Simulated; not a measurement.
**Field gradients of CeSiO4 from run to run**

Cell of run 1: a structure deposited in the COD, atoms as given.

Space group I4_1/amd:1 (No. 141); a = 6.9564, c = 6.1953 Å.

```csv
site,Wyckoff,site symmetry,x,y,z
Ce,4a,-4m2,0.0000,0.5000,0.2500
Si,4b,-4m2,0.5000,0.0000,0.2500
O,16h,.m.,0.5000,0.3202,0.8239
```

One atom of each set is listed; the run and its k-mesh use a cell of 12 atoms with edges of 5.81, 5.81, 5.81 Å.

Relaxed positions (PBE, cell held):

Ce (0.0000, 0.5000, 0.2500)
Si (0.5000, 0.0000, 0.2500)
O (0.5000, 0.3194, 0.8312)

All runs are DFT with the program (plane waves and PAW, scalar-relativistic unless spin–orbit coupling is named, Γ-centred meshes, Fermi–Dirac smearing where given) in this cell.

Run 1: PBE, gradients read without the response of the cores, atoms as given; 420 eV, 5×5×5 k-points, smearing 0.02 eV.
Run 2: PBE, gradients read without the response of the cores, atoms relaxed; 420 eV, 5×5×5 k-points, smearing 0.02 eV.
Run 3: r2SCAN, gradients read without the response of the cores, at the relaxed atoms; 500 eV, 5×5×5 k-points, smearing 0.02 eV.
Run 4: LDA, gradients read without the response of the cores, at the relaxed atoms; 420 eV, 5×5×5 k-points, smearing 0.02 eV; the PAW files are those made for PBE.

Task: What does each run give, and what moves the gradients most?

Result: 

```
run   Ce V_zz (η)   Si V_zz (η)   O V_zz (η)
  1  -3.40 (0.00)  -2.16 (0.00)  4.89 (0.34)
  2  -0.59 (0.00)  -1.75 (0.00)  4.34 (0.54)
  3  -0.19 (0.00)  -1.81 (0.00)  4.39 (0.50)
  4  -0.23 (0.00)  -1.76 (0.00)  4.06 (0.48)
```

V_zz in 10²¹ V/m². Against run 1, the gradient tensors on these sites move by at most 2.82 in run 2 (Ce), 3.21 in run 3 (Ce), 3.17 in run 4 (Ce). Taken one at a time, the positions of the atoms (as given or relaxed) move the tensors on these sites by up to 2.82 (largest principal value of the change, on Ce), the functional (between the two that differ most) by 0.39 (Ce).

Without spin–orbit coupling the gradients at and beside Ce can be off by some per cent, at some sites by more. In runs 1, 3 the atoms aren't at the calculated equilibrium (largest force 1.1, 0.39 eV/Å). The cell isn't the equilibrium one in runs 1, 2 (calculated pressure 6, 7 GPa), and the entry's cell may itself be off.

Run times: 4 timed runs behind this (inputs of 12 atoms) took 7.1 to 28 s of wall time each, on one thread of Intel Xeon 6975P-C (Granite Rapids). Launch command: `dft run input.yaml --threads 1 --pin off --max-ram 3072MiB --backend cpu --events-out ev --progress --plain --runs-dir out`. The hosts were shared, and the program was a development build.
